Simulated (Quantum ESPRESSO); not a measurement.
SiC (Moissanite), 4 atoms in the cell. It takes space group P6_3mc (No. 186, hexagonal). The conventional cell has a = 3.076 Å, b = 3.076 Å, c = 5.048 Å, α = 90.00°, β = 90.00°, γ = 120.00°. Si (site symmetry 3m) is surrounded by 4 C at 1.87 to 1.94 Å. C (site symmetry 3m) is surrounded by 4 Si at 1.87 to 1.94 Å. 

```yaml
Program: Quantum ESPRESSO 7.5
Task: single point
Functional: HSE06
Potentials_or_basis: SG15 PBE 1.2
Cutoff: 1197 eV
Density_cutoff: 4789 eV
k_mesh: 6 × 6 × 4
Occupations: fixed
Spin: no spin polarisation
q_mesh_for_exact_exchange: 6 × 6 × 4
Cutoff_for_exact_exchange: 2394.6 eV
Mixing_beta: 0.5
Most_SCF_iterations: 120
SCF_threshold: 1e-07 Ry
```

Potentials or basis: SG15 PBE 1.2.

Launch:

```bash
$ OMP_NUM_THREADS=1 mpirun -n 4 pw.x -nk 2 -in pw.in > pw.out
```

Hardware: 4 MPI ranks on Arm Neoverse V2, with other jobs on the host.

Task: Estimate the wall time of this run.

Result: Wall time 5.7 min on 4 MPI ranks on Arm Neoverse V2, with other jobs on the host, peak memory 2 GiB a rank. Counts: scf iterations 11, k pools 2, bands 12, k points 21, g dense 31179.
